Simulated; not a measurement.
# Convergence test, Al3GaN4

Theory: DFT PBE, scalar-relativistic, plane waves, PAW.

```
Al Ga N
1.0
     5.03769    0.00000    0.00000
     0.00000    3.12544    0.00000
    -0.00336    0.00000    5.41117
Al Ga N
3 1 4
Direct
  0.50010 0.50000 0.16728
  0.00076 0.50000 0.83496
  0.00089 0.00000 0.33158
  0.49971 0.00000 0.66616
  0.11014 0.00000 0.66630
  0.12259 0.50000 0.16717
  0.62590 0.50000 0.84128
  0.62351 0.00000 0.32526
```

The plane-wave cutoff is 420 eV. The occupation rule is Gaussian smearing, 0.02 eV and the spin treatment is unpolarised.

The atoms are held and the k-point mesh is swept. Energies are extrapolated to zero smearing and count from the reference run, 8×12×6. The cell isn't necessarily relaxed at this level. The meshes are Γ-centred. Pressure is positive in compression.

Times are rough; the reference took 76 s on 2 threads of Intel(R) Xeon(R) Processor @ 2.50GHz (Skylake/Cascade Lake), on a shared host, peak memory 0.63 GiB.

Problem. One run gave ΔE = 89.3 meV/atom and P = 4.29 GPa. Which k-point mesh did it use, of 1×1×1, 2×2×1, 2×4×2, 4×4×4, 4×6×4, 4×8×4, 6×8×4, 6×8×6, 6×10×6?

Solution. 2×2×1. All runs:

| mesh | ΔE (meV/atom) | P (GPa) | largest change of a force component (eV/Å) | gap on mesh (eV) | irreducible points | wall time (s) |
| --- | --- | --- | --- | --- | --- | --- |
| 1×1×1 | 1210 | 9.61 | 2.486 | 3.246 | 1 | 5.3 |
| 2×2×1 | 89.3 | 4.29 | 0.329 | 3.526 | 4 | 5.9 |
| 2×4×2 | 5.91 | 4.95 | 0.017 | 3.572 | 12 | 7.7 |
| 4×4×4 | 3.19 | 5.01 | 0.012 | 3.572 | 30 | 15 |
| 4×6×4 | 0.17 | 5.01 | 0.001 | 3.576 | 40 | 16 |
| 4×8×4 | 0.02 | 5.01 | 0.000 | 3.576 | 50 | 25 |
| 6×8×4 | 0.03 | 5.01 | 0.000 | 3.576 | 70 | 31 |
| 6×8×6 | 0.02 | 5.01 | 0.000 | 3.576 | 100 | 47 |
| 6×10×6 | 0.00 | 5.01 | 0.000 | 3.576 | 120 | 43 |
| 8×12×6 | 0.00 | 5.01 | 0.000 | 3.576 | 182 | 76 |